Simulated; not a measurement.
Input and command of a calculation (plane waves; scalar-relativistic PAW potentials unless the input names others):

```yaml
crystal:
  lattice:
    - [0.0, 3.040057254, 3.040057254]
    - [3.040057254, 0.0, 3.040057254]
    - [3.040057254, 3.040057254, 0.0]
  atoms:
    - { symbol: Pb, position: [0.0, 0.0, 0.0] }
    - { symbol: F, position: [0.25, 0.25, 0.25] }
    - { symbol: F, position: [0.75, 0.75, 0.75] }
basis:
  ecutwfc: 420
kpoints:
  mp_grid: { grid: [8, 8, 8] }
hamiltonian:
  xc: b3-lyp
scf:
  occupations: { method: gaussian, width: 0.02 }
  max_iter: 80
output:
  forces: true
  eigenvalues: true
  stress: true
```

```bash
dft run input.yaml --threads 1 --pin off --max-ram 1331MiB --backend cpu --events-out ev --progress --plain --runs-dir out
```

Problem. Will this input run?

Solution. The program refuses it, because of an unknown functional (hamiltonian.xc: "pbesol" → "b3-lyp"; the functional meant is spelt b3lyp). With the sound run's settings it is accepted.

Abridged log:
```
Error: YAML parse error: error: line 15 column 7: hamiltonian.xc: unknown variant `b3-lyp`, expected one of `lda`, `lda-pw`, `pw92`, `pbe`, `pbesol`, `rpbe`, `revpbe`, `blyp`, `pbe0`, `revpbe0`, `b3lyp`, `b3lyp5`, `hse06`, `wpbeh`, `hiss`, `lc_wpbe`, `cam_b3lyp`, `hf`, `r2scan`, `r2scanh`, `r2scan0`, `r2scan50`
  --> <input>:15:7
   |
13 |   mp_grid: { grid: [8, 8, 8] }
14 | hamiltonian:
15 |   xc: b3-lyp
   |       ^ hamiltonian.xc: unknown variant `b3-lyp`, expected one of `lda`, `lda-pw`, `pw92`, `pbe`, `pbesol`, `rpbe`, `revpbe`, `blyp`, `pbe0`, `revpbe0`, `b3lyp`, `b3lyp5`, `hse06`, `wpbeh`, `hiss`, `lc_wpbe`, `cam_b3lyp`, `hf`, `r2scan`, `r2scanh`, `r2scan0`, `r2scan50`
16 | scf:
17 |   occupations: { method: gaussian, width: 0.02 }
   |
```